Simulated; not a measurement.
Li$_{2}$MnO$_{2}$: do energies and stresses tell the same story?

Theory: DFT PBEsol, scalar-relativistic, plane waves, PAW.

Plane waves to 420 eV, a k mesh through Γ of 12×12×6 on the computed 5-atom cell and Gaussian smearing (0.02 eV); collinear spin from starting moments 0 0 4.55 0.16 0.16 μB.

Relaxed cell: P-3m1, a = 3.165 Å, b = 3.165 Å, c = 5.230 Å, α = 90.00°, β = 90.00°, γ = 120.00°, 5 atoms in the primitive cell. Whether it is the stable form of this composition wasn't checked.

Energies at zero smearing and pressures from the stress tensor, at volumes with shape and atoms relaxed:
| V (Å³/atom) | E − E(first) (meV/atom) | P (GPa) |
| --- | --- | --- |
| 8.531 | 0.00 | 8.03 |
| 8.803 | -9.86 | 3.70 |
| 9.075 | -12.92 | 0.00 |
| 9.347 | -10.20 | -3.11 |
| 9.620 | -2.64 | -5.71 |

Task: Check P = −dE/dV between neighbouring volumes, and get the bulk modulus from the pressures alone.

Result: With 1 eV/Å³ = 160.2 GPa:
```
middle V (Å³/atom)  −ΔE/ΔV (GPa) mean P (GPa)
             8.667         5.801         5.866
             8.939         1.803         1.852
             9.211        -1.602        -1.554
             9.484        -4.450        -4.411
```

The two differ by 0.06 GPa at most. The mean of two end pressures misses the average over a step by about ΔV² P″/12, up to 0.06 GPa here; with that taken off 0.01 GPa remains. Around V = 9.075 Å³/atom, the two neighbours give B = −V ΔP/ΔV = 9.075 × 6.81 / 0.545 = 113.5 GPa, against B0 = 112.6 GPa from the Birch–Murnaghan fit of the energies.

The cell holds one magnetic atom, so it can only be ferromagnetic; an antiferromagnetic order may lie lower.

Only this magnetic start was tried.

Cost: 6 runs of about 11 core-minutes in all, on AMD EPYC 7571 (shared hosts).